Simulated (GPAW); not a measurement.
# TaRu (Cmmm) in GPAW: a series of runs

One crystal, TaRu, is run at these levels: PBEsol, LDA; tasks: band structure.

Everything below comes from runs of GPAW 26.7.0. Logs are shortened: lines on timing, memory, paths and dates and some standing lists are left out, and cuts for length are marked. The log counts tension as positive stress, the text compression.

## Step 1: The crystal as given

It takes space group Cmmm (No. 65, orthorhombic). Conventional cell: a = 3.308 Å, b = 4.683 Å, c = 4.162 Å, α = 90.00°, β = 90.00°, γ = 90.00°. Around Ta (site symmetry mmm) lie 4 Ru at 2.66 Å and 4 Ta at 2.87 Å. Ru (site symmetry mmm) is surrounded by 4 Ta at 2.66 Å and 4 Ru at 2.87 Å.

The cell comes from a database or a generator and needn't be the stable form of this composition.

## Step 2: Band structure, PBEsol

Input file run.py:

```python
from ase import Atoms
from ase.dft.bandgap import bandgap
from ase.io import write
from ase.units import GPa
from gpaw import GPAW, PW, setup_paths

setup_paths.insert(0, '.')

atoms = Atoms(['Ta', 'Ru'],
              cell=[[1.654122, -2.341613, 0.0],
                    [1.654122, 2.341613, 0.0],
                    [0.0, 0.0, 4.162423]],
              scaled_positions=[[0.5, 0.5, 0.5],
                                [0.0, 0.0, 0.0]],
              pbc=True)

calc = GPAW(mode=PW(600),
            xc='PBEsol',
            kpts={'size': (8, 8, 5), 'gamma': True},
            occupations={'name': 'fermi-dirac', 'width': 0.05},
            nbands=28,
            convergence={'density': 1e-05, 'energy': 1e-05},
            maxiter=150,
            txt='gpaw.txt')
atoms.calc = calc
energy = atoms.get_potential_energy()
forces = atoms.get_forces()
stress = atoms.get_stress()
calc.write('gs.gpw')
write('result.traj', atoms)
print(f'Energy: {energy:.6f} eV')
print('Forces (eV/A):')
print(forces.round(4))
print('Stress (GPa):', (stress / GPa).round(3))
print('Fermi level:', round(calc.get_fermi_level(), 4), 'eV')
print(f'Gap: {bandgap(calc)[0]:.4f} eV, direct: {bandgap(calc, direct=True)[0]:.4f} eV')

path = atoms.cell.bandpath('GXSRAZGYX1A1TY,ZT', npoints=60, eps=1e-4)
bs_calc = calc.fixed_density(kpts=path, symmetry='off', nbands=40,
                             convergence={'bands': 'CBM+6.0', 'eigenstates': 1e-6}, txt='bands.txt')
bs = bs_calc.band_structure()
bs.write('bs.json')
print(f'Gap on the path: {bandgap(bs_calc)[0]:.4f} eV')
```

Potentials or basis: PAW data sets generated in the run's folder for this functional, pw.

The run is started by

```console
$ gpaw-setup -f PBEsol Ru Ta
$ OMP_NUM_THREADS=1 python run.py
```

gpaw.txt:

```text
__  _  _
 | _ |_)|_||  |
 |__||  | ||/\| - 26.7.0

Input parameters:
  mode=PW(ecut=600.0),
  convergence={'density': 1e-05, 'energy': 1e-05},
  kpts=MonkhorstPack(size=(8, 8, 5), gamma=True),
  maxiter=150,
  nbands=28,
  occupations=Occupations(name='fermi-dirac', width=0.05),
  xc=XC(name='PBEsol')

Diagonalizing LCAO Hamiltonian
Converting LCAO to pw mode

           Ta

       Ru

Atoms  # Å, Bohr magnetons
|   | symbol |        x |        y |        z |    initial magnetic moments |
|---|--------|----------|----------|----------|-----------------------------|
| 0 |     Ta | 1.654122 | 0.000000 | 2.081212 | ( 0.0000,  0.0000,  0.0000) |
| 1 |     Ru | 0.000000 | 0.000000 | 0.000000 | ( 0.0000,  0.0000,  0.0000) |

Unit cell  # Å
| periodic |        x |         y |        z |  lengths |     angles |
|----------|----------|-----------|----------|----------|------------|
|      yes | 1.654122 | -2.341613 | 0.000000 | 2.866927 |  90.000000 |
|      yes | 1.654122 |  2.341613 | 0.000000 | 2.866927 |  90.000000 |
|      yes | 0.000000 |  0.000000 | 4.162423 | 4.162423 | 109.525018 |

Number of symmetries: 8
Symmetry operations  # r_c * U_cc + t_c -> r_c
|   | kind |            matrix            |
|---|------|------------------------------|
| 0 |  E   |  1, 0, 0,  0, 1, 0,  0, 0, 1 |
| 1 |  σ   |  1, 0, 0,  0, 1, 0,  0, 0,-1 |
| 2 |  σ   |  0, 1, 0,  1, 0, 0,  0, 0, 1 |
| 3 |  C2  |  0, 1, 0,  1, 0, 0,  0, 0,-1 |
| 4 |  σ   |  0,-1, 0, -1, 0, 0,  0, 0, 1 |
| 5 |  C2  |  0,-1, 0, -1, 0, 0,  0, 0,-1 |
| 6 |  C2  | -1, 0, 0,  0,-1, 0,  0, 0, 1 |
| 7 |  i   | -1, 0, 0,  0,-1, 0,  0, 0,-1 |

BZ-sampling:
  Number of BZ points: 320
  Number of IBZ points: 63

  Monkhorst-Pack size: [8, 8, 5]
  Monkhorst-Pack shift: [0.0625, 0.0625, 0.0]

K-points  # in reciprocal-cell coordinates
|     |                                coordinates |     weight |
|-----|--------------------------------------------|------------|
|   0 | (  0.00000000,   0.00000000,   0.00000000) | 0.00312500 |
|   1 | (  0.00000000,   0.00000000,   0.20000000) | 0.00625000 |
|   2 | (  0.00000000,   0.00000000,   0.40000000) | 0.00625000 |
|   3 | (  0.12500000,  -0.12500000,   0.00000000) | 0.00625000 |
|   4 | (  0.12500000,  -0.12500000,   0.20000000) | 0.01250000 |
|   5 | (  0.12500000,  -0.12500000,   0.40000000) | 0.01250000 |
|   6 | (  0.12500000,   0.00000000,   0.00000000) | 0.01250000 |
|   7 | (  0.12500000,   0.00000000,   0.20000000) | 0.02500000 |
|   8 | (  0.12500000,   0.00000000,   0.40000000) | 0.02500000 |
|   9 | (  0.12500000,   0.12500000,   0.00000000) | 0.00625000 |
| ... |                                            |            |
|  62 | (  0.50000000,   0.50000000,   0.40000000) | 0.00625000 |

Plane wave coefficients: 1112
Cutoff: 600.0 eV

Spin-components: 1 (collinear spins)
Bands:           28
Projectors:      12
Spin-degeneracy: 2
Datatype:        complex128

Parallelization:
  kpt:    1
  domain: 1
  band:   1

Density:
  Valence electrons: 29.0
  Components: 1
  Grid points: [18 18 24]
  Charge: 0.0  # |e|

Potential:
  Grid points: [18 18 24]

species:
  Ta:
    name:    Tantalum
    Z:       73.0
    valence: 13
    core:    60
    charge:  0.0  # [|e|]
    compensation charges:
      type: gauss
      rc: 0.42  # [Å]
      lmax: 2
    cutoffs:
      filter: 2.36  # [Å]
      core: 3.45  # [Å]
    projectors
    | kind |    occ | energy [eV] | rcut [Å] |
    |------|--------|-------------|----------|
    |   5s |  2.000 |     -72.818 |    1.365 |
    |   6s |  2.000 |      -5.457 |    1.365 |
    |   5p |  6.000 |     -39.444 |    1.349 |
    |   6p |  0.000 |      -1.369 |    1.349 |
    |   5d |  3.000 |      -3.632 |    1.307 |
    |    d |        |      23.579 |    1.307 |

    Using partial waves for Ta as LCAO basis

  Ru:
    name:    Ruthenium
    Z:       44.0
    valence: 16
    core:    28
    charge:  0.0  # [|e|]
    compensation charges:
      type: gauss
      rc: 0.39  # [Å]
      lmax: 2
    cutoffs:
      filter: 2.16  # [Å]
      core: 1.30  # [Å]
    projectors
    | kind |    occ | energy [eV] | rcut [Å] |
    |------|--------|-------------|----------|
    |   4s |  2.000 |     -76.260 |    1.281 |
    |   5s |  1.000 |      -4.265 |    1.281 |
    |   4p |  6.000 |     -46.387 |    1.286 |
    |   5p |  0.000 |      -0.866 |    1.286 |
    |   4d |  7.000 |      -5.218 |    1.254 |
    |    d |        |      21.994 |    1.254 |

    Using partial waves for Ru as LCAO basis

Reference energy: -547228.179055  # eV

eigensolver:
  PPCG
  Converge bands: occupied
  niter=2

density mixing:
  MSR1-Mixer
  Pratt-step length: 0.05
  Maximum mixing coefficient: 0.75
  Old densities: 10
  SVD Regularization: 0.005
  Good broyden scale: 1.0
  Trust region scale: 1.0
  Backstep threshold: 4.0
  History deletion threshold: 6.0
  Fourier metric: weight=20.0, sigma=0.015

occupation numbers:
  Fermi-Dirac:
    width: 0.0500  # eV

poisson solver:
  ecut: 4800.0  # eV

xc functional:
  name: PBEsol with 2 nearest neighbor stencil

convergence criteria:
- Maximum integral of absolute [dens]ity change: 1e-05 electrons / valence electron
- Maximum [total energy] change in last 3 cyles: 1e-05 eV / valence electron
- Maximum integral of absolute [eigenst]ate change: 4e-08 eV^2 / valence electron
maximum number of iterations: 150

SCF iterations
|iter     | |      energy | eigst |  dens |
|---------|-|-------------|-------|-------|
|iter:   1| |  -22.709457 | +0.11 |       |
|iter:   2| |  -22.012426 | -2.57 | -1.03 |
|iter:   3| |  -21.361809 | -2.21 | -1.15 |
|iter:   4| |  -21.201880 | -2.40 | -1.44 |
|iter:   5| |  -21.176163 | -3.26 | -1.75 |
|iter:   6| |  -21.177460 | -3.99 | -2.21 |
|iter:   7| |  -21.176993 | -5.16 | -2.58 |
|iter:   8| |  -21.177009 | -6.46 | -3.54 |
|iter:   9| |  -21.177011c| -8.03c| -4.27 |
|iter:  10| |  -21.177011c| -7.84c| -4.75 |
|iter:  11| |  -21.177011c| -8.67c| -5.46c|

Converged in 11 steps
Energy contributions relative to reference atoms: (reference = -547228.179055)

Energy contributions:
  Kinetic:          -1.406791
  Coulomb:          -3.729522
  Zero:             -0.422864
  External:          0.000000
  Xc:              -15.607532
  Entropy:          -0.020603
  Spinorbit:         0.000000
  ----------------------------
  Free energy:     -21.187312
  Extrapolated:    -21.177011

dipole moment: (-11.575789, -0.000000, -14.564624)  # |e|*Ang

Fermi level: 12.363
Eigenvalues  # (at kpt = [0.000, 0.000, 0.000])
| band index |      eig [eV] | occ [0-2] |
|------------|---------------|-----------|
|          0 |       -60.245 |     2.000 |
|        ... |               |           |
|          7 |       -21.584 |     2.000 |
|          8 |         4.160 |     2.000 |
|          9 |         6.911 |     2.000 |
|         10 |         8.728 |     2.000 |
|         11 |         9.693 |     2.000 |
|         12 |        10.749 |     2.000 |
[... 8 lines left out ...]
|         21 |        24.922 |     0.000 |
|         22 |        27.497 |     0.000 |
|        ... |               |           |
|         27 |        36.357 |     0.000 |

No gap
No difference between direct/indirect transitions

Forces  # eV/Ang
|        x |       y |       z |
|----------|---------|---------|
| -0.00000 | 0.00000 | 0.00000 |  # Ta   0
|  0.00000 | 0.00000 | 0.00000 |  # Ru   1

Stress tensor  # eV/Ang^3
|        x |        y |        z |
|----------|----------|----------|
| 0.042630 | 0.000000 | 0.000000 |
| 0.000000 | 0.056997 | 0.000000 |
| 0.000000 | 0.000000 | 0.059354 |

# Writing to gs.gpw (mode='')
```

It took 70 s on 1 thread of Arm Neoverse V1, shared host; peak memory 0.26 GiB.

What came out:

```
Free energy             : -21.1873 eV
Pressure                : -8.5 GPa
Band gap along the path : none (metal or under the smearing width)
```

Stress tensor (GPa, compression positive):
```
-6.83  0.00  0.00
 0.00 -9.13  0.00
 0.00  0.00 -9.51
```

Levels at the corners of the path, in eV from the Fermi level:
| point | band 12 | band 13 | band 14 | band 15 | band 16 | band 17 |
| --- | --- | --- | --- | --- | --- | --- |
| Γ | -2.67 | -1.61 | -0.38 | -0.33 | 0.95 | 2.44 |
| X | -3.71 | -1.55 | 1.23 | 1.50 | 2.41 | 2.90 |
| S | -2.67 | -1.90 | -1.53 | -0.78 | 0.00 | 2.79 |
| R | -3.06 | -0.32 | 0.54 | 0.87 | 1.18 | 2.28 |
| A | -3.19 | -2.84 | -2.40 | 0.90 | 1.33 | 3.18 |
| Z | -1.93 | -1.35 | -1.04 | -0.73 | -0.54 | 0.03 |
| Γ | -2.67 | -1.61 | -0.38 | -0.33 | 0.95 | 2.44 |
| Y | -4.09 | 0.51 | 1.07 | 1.82 | 3.01 | 3.98 |
| X1 | -3.71 | -1.55 | 1.23 | 1.50 | 2.41 | 2.90 |
| A1 | -3.19 | -2.84 | -2.40 | 0.90 | 1.33 | 3.18 |
| T | -2.95 | -2.08 | -1.15 | 0.12 | 1.12 | 1.70 |
| Y | -4.09 | 0.51 | 1.07 | 1.82 | 3.01 | 3.98 |
| Z | -1.93 | -1.35 | -1.04 | -0.73 | -0.54 | 0.03 |
| T | -2.95 | -2.08 | -1.15 | 0.12 | 1.12 | 1.70 |

Caveat: spin-orbit coupling is left out, which moves the levels of the heavy elements.

## Step 3: Band structure, LDA

Changes to run.py since step 2:

```diff
@@ -4,5 +4,3 @@
 from ase.units import GPa
-from gpaw import GPAW, PW, setup_paths
-
-setup_paths.insert(0, '.')
+from gpaw import GPAW, PW
 
@@ -17,3 +15,3 @@
 calc = GPAW(mode=PW(600),
-            xc='PBEsol',
+            xc='LDA',
             kpts={'size': (8, 8, 5), 'gamma': True},
```

Potentials or basis: the program's PAW data sets (release 1.2.1) made for this functional, pw.

The run is started by

```console
$ OMP_NUM_THREADS=1 python run.py
```

It took 63 s on 1 thread of Arm Neoverse V1, shared host; peak memory 0.26 GiB.

The run converged. Its results:

```
Free energy             : -22.0580 eV
Pressure                : -14.2 GPa
Band gap along the path : none (metal or under the smearing width)
```

Stress tensor (GPa, compression positive):
```
-12.63   0.00   0.00
  0.00 -14.29   0.00
  0.00   0.00 -15.80
```

Levels at the corners of the path, in eV from the Fermi level:
```
point  band 10  band 11  band 12  band 13  band 14  band 15  band 16  band 17  band 18  band 19
    Γ    -5.44    -3.64    -2.68    -1.62    -0.38    -0.35     0.94     2.50     3.43     3.59
    X    -4.46    -4.36    -3.70    -1.52     1.24     1.50     2.40     2.88     3.17     4.98
    S    -4.00    -3.05    -2.64    -1.90    -1.53    -0.77     0.00     2.75     3.42     3.81
    R    -5.22    -3.42    -3.06    -0.32     0.54     0.93     1.27     2.28     3.53     3.91
    A    -3.35    -3.25    -3.18    -2.85    -2.37     0.89     1.32     3.16     3.37     7.95
    Z    -5.19    -3.01    -1.91    -1.36    -1.03    -0.73    -0.54     0.01     2.28     2.48
    Γ    -5.44    -3.64    -2.68    -1.62    -0.38    -0.35     0.94     2.50     3.43     3.59
    Y    -5.33    -5.08    -4.09     0.58     1.07     1.82     2.99     3.95     5.20     6.45
   X1    -4.46    -4.36    -3.70    -1.52     1.24     1.50     2.40     2.88     3.17     4.98
   A1    -3.35    -3.25    -3.18    -2.85    -2.37     0.89     1.32     3.16     3.37     7.95
    T    -3.67    -3.61    -2.94    -2.06    -1.14     0.10     1.12     1.66     6.33     6.84
    Y    -5.33    -5.08    -4.09     0.58     1.07     1.82     2.99     3.95     5.20     6.45
    Z    -5.19    -3.01    -1.91    -1.36    -1.03    -0.73    -0.54     0.01     2.28     2.48
    T    -3.67    -3.61    -2.94    -2.06    -1.14     0.10     1.12     1.66     6.33     6.84
```

Caveat: spin-orbit coupling is left out, which moves the levels of the heavy elements.
